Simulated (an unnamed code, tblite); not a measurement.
# CdCO3 with GFN1-xTB from a Python script

These are simulated results from tblite 0.8.0, not measurements. The cell began as a measured structure and was relaxed with r2SCAN in plane waves (unnamed code). All runs are without spin polarisation.

Space group R-3c (No. 167), trigonal; conventional cell a = 4.943 Å, c = 16.296 Å, 11.50 Å³ an atom. Cd is surrounded by 6 O at 2.30 Å; C is surrounded by 3 O at 1.29 Å; O is surrounded by 1 C at 1.29 Å and 2 Cd at 2.30 Å.

tblite solves periodic systems at the zone centre alone, so the script builds a cluster of 2×2×1 conventional cells (120 atoms), which folds in a coarse mesh of k points.

run.py reads:

```python
import json
from ase import Atoms
from ase.build import make_supercell
from ase.units import Bohr, GPa, Hartree
from tblite.interface import Calculator

atoms = Atoms(['Cd', 'Cd', 'C', 'C', 'O', 'O', 'O', 'O', 'O', 'O'],
              cell=[[2.4716721, 1.42702055, 5.43184732], [-2.4716721, 1.42702055, 5.43184732], [0.0, -2.8540411, 5.43184732]],
              scaled_positions=[[0.0, 0.0, 0.0], [0.5, 0.5, 0.5], [0.25, 0.25, 0.25], [0.75, 0.75, 0.75], [0.51014923, 0.98985077, 0.25], [0.25, 0.51014923, 0.98985077], [0.98985077, 0.25, 0.51014923], [0.48985077, 0.01014923, 0.75], [0.75, 0.48985077, 0.01014923], [0.01014923, 0.75, 0.48985077]],
              pbc=True)
cluster = make_supercell(atoms, [[2, -2, 0], [0, 2, -2], [1, 1, 1]])
calc = Calculator('GFN1-xTB', cluster.numbers, cluster.positions / Bohr, lattice=cluster.cell[:] / Bohr, periodic=cluster.pbc)
calc.set('temperature', 0.02 / Hartree)
calc.set('max-iter', 150)
res = calc.singlepoint()
levels = res.get('orbital-energies') * Hartree
nv = round(res.get('orbital-occupations').sum() / 2)
cells = len(cluster) // len(atoms)
out = {'energy_per_cell': res.get('energy') * Hartree / cells, 'homo': levels[nv - 1], 'lumo': levels[nv],
       'stress': (-res.get('virial') * Hartree / cluster.get_volume() / GPa).tolist(), 'charges': res.get('charges')[:len(atoms)].tolist(), 'electrons': 2 * nv / cells}
json.dump(out, open('results.json', 'w'))
for key, value in out.items():
    print(key, value)
```

Command: `python run.py`.

The log:

```
------------------------------------------------------------
  cycle        total energy    energy error   density error
------------------------------------------------------------
      1     -369.1618396015  -3.7028775E+02   1.0499993E+00
      2     -355.9007376565   1.3261102E+01   7.6242518E-01
      3     -386.7181626899  -3.0817425E+01   5.0179487E-01
      4     -408.3800549424  -2.1661892E+01   1.2536542E-01
      5     -409.3733299902  -9.9327505E-01   3.7176011E-02
      6     -409.3865087252  -1.3178735E-02   1.3020838E-02
      7     -409.3977816913  -1.1272966E-02   3.6065124E-03
      8     -409.3986592311  -8.7753983E-04   8.0641537E-04
      9     -409.3986658522  -6.6210756E-06   2.2422847E-04
     10     -409.3986679001  -2.0479038E-06   3.6049475E-05
     11     -409.3986678960   4.1152362E-09   2.4417349E-05
     12     -409.3986679486  -5.2553446E-08   6.0429281E-06
------------------------------------------------------------

energy_per_cell -928.3587659508275
homo -17.6875607680971
lumo -16.236244554234933
stress [[2.8861933601475234, -0.0009168798016541859, 4.373664816579719e-06], [-0.0009168798016548506, 2.885135050695474, 4.053210001325512e-06], [4.3736648166457606e-06, 4.053210001274112e-06, 2.4170816128857813]]
charges [0.3045642400786477, 0.30451884333065427, 0.7746759391023521, 0.7746745364059611, -0.35972498073182657, -0.3597324751284785, -0.35973187168053555, -0.359729136778568, -0.3597240307919116, -0.35972953621991666]
electrons 48.0
```

The cycle table is in hartree for the whole cluster, and the lines after it are in eV (the energy for one cell). The printed stress is in GPa and positive in compression, and the pressure is its mean diagonal.

GFN1-xTB gives a gap of 1.45 eV. On the same cell, plane-wave PBE (unnamed code, 6×6×6 k points and the special points) gives a gap of 2.89 eV and r2SCAN a gap of 3.47 eV; on shared hosts these took about 21 and 47 core-seconds on the 10-atom cell. Semilocal gaps usually lie below measured ones. xTB was fitted to molecules, so gaps, charges and pressures of solids can be far off, and the gap also depends on the size of the cluster.

The same script was run on cells scaled at fixed shape and fractional coordinates:

```csv
volume (Å³/atom),energy (meV/atom),"pressure (GPa, positive in compression)",gap (eV)
10.12,122.4,28.02,2.18
10.81,34.1,13.64,1.79
11.50,0.0,2.73,1.45
12.19,6.8,-5.48,1.17
12.87,44.3,-11.65,0.93
```

A Birch-Murnaghan fit puts the minimum at 11.70 Å³/atom, 1.8 % above the given cell, with a bulk modulus of 147 GPa at fixed shape.

xTB was fitted mostly to molecules, and a small cluster samples few k points, so gaps, pressures and kinks along a curve can be far from a solid's.

Spin-orbit coupling is left out.
